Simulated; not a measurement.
Crystal: LaTe2.

```xyz
6
Lattice="4.5560 0.0000 0.0000 0.0000 4.5560 0.0000 0.0000 0.0000 9.1760" Properties=species:S:1:pos:R:3 pbc="T T T"
La    0.0000    2.2780    6.6526
La    2.2780    0.0000    2.5234
Te    0.0000    2.2780    3.3217
Te    2.2780    0.0000    5.8543
Te    2.2780    2.2780    0.0000
Te    0.0000    0.0000    0.0000
```

```yaml
Program: an electronic-structure code
Task: relaxation of cell and atoms
Functional: revPBE
Dispersion: D3(BJ)
Potentials_or_basis: built-in PAW
Cutoff: "420 eV (not typed: the program's choice for these potentials)"
k_mesh: 6 × 6 × 3
Occupations: fermi-dirac, width 0.05 eV
Spin: no spin polarisation
```

At the start: volume 31.74 Å³/atom.

Where does the relaxation end?

It ends after 5 steps and the volume is 30.38 Å³/atom (-4.3 %); space group P4/nmm (No. 129, to 0.05 Å).

The path:
```tsv
step	energy change (eV)	largest force (eV/Å)	volume (Å³)
1	0.0000	0.1284	190.47
2	-0.0424	0.1385	177.66
3	-0.0695	0.0069	182.64
4	-0.0697	0.0015	182.30
5	-0.0688	0.0014	182.30
```

Final structure:
```
CELL_PARAMETERS angstrom
4.48374 0.00000 0.00000
0.00000 4.48374 0.00000
0.00000 0.00000 9.06808
ATOMIC_POSITIONS crystal
La 0.00000 0.50000 0.72639
La 0.50000 0.00000 0.27361
Te 0.00000 0.50000 0.36497
Te 0.50000 0.00000 0.63503
Te 0.50000 0.50000 0.00000
Te 0.00000 0.00000 0.00000
```

Caveat: the plane-wave basis is chosen anew once the cell has moved, so the energies of steps on either side of that aren't comparable; pairwise dispersion overbinds metals, which lowers pressure and volume; the PAW data sets come from PBE, with cores solved anew for the run's functional, which leaves a small shift of forces and pressure.

The revPBE+D3(BJ) cell relaxation behind this (6 atoms in its input) took 19 s of wall time on 2 threads of Intel Xeon 6975P-C (Granite Rapids), with a peak memory of 0.63 GiB. The command was `dft run input.yaml --threads 2 --pin off --max-ram 5632MiB --backend cpu --events-out ev --progress --plain --runs-dir out`. The host was shared, and the program was a development build.
